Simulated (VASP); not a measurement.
The system is TiNi.

```
CELL_PARAMETERS angstrom
2.98807 0.00000 0.00000
0.00000 2.98807 0.00000
0.00000 0.00000 2.98807
ATOMIC_POSITIONS crystal
Ni 0.00000 0.00000 0.00000
Ti 0.50000 0.50000 0.50000
```

The cell comes from a database or a generator and needn't be the stable form of this composition.

Base run:

| Property | Result |
| --- | --- |
| Program | VASP 6.6.1 |
| Functional | PBE |
| Potentials or basis | VASP PAW PBE potentials, release 64 (Ni, Ti_sv) |
| Cutoff | 520 eV |
| k mesh | 7 × 7 × 7 |
| Occupations | fermi-dirac, width 0.05 eV |
| Spin | collinear spin, antiferromagnetic start |
| Starting moments | [1.0, -1.0] μB |
| Hubbard terms | Ni d U = 4 eV, Ti d U = 4 eV |

Its results: net moment 0.00 μB per cell.

Task: The run is repeated on the same cell with these changes: hubbard terms from Ni d U = 4 eV, Ti d U = 4 eV to Ni d U = 8 eV, Ti d U = 8 eV. What comes out?

Result: Net moment 0.70 μB per cell; site moments Ni +0.03; Ti +0.55 μB.

Caveats: the U is typed as a test and isn't derived for this compound.

Cost: of two timed runs behind this (inputs of 2 atoms), the shorter needed 46 s of wall time and the longer 60 s, on one MPI rank of Intel Xeon Platinum 8375C (Ice Lake). Launch command: `mpirun -np 1 vasp_std > vasp.out`. The hosts were shared with other jobs, which can slow a run.
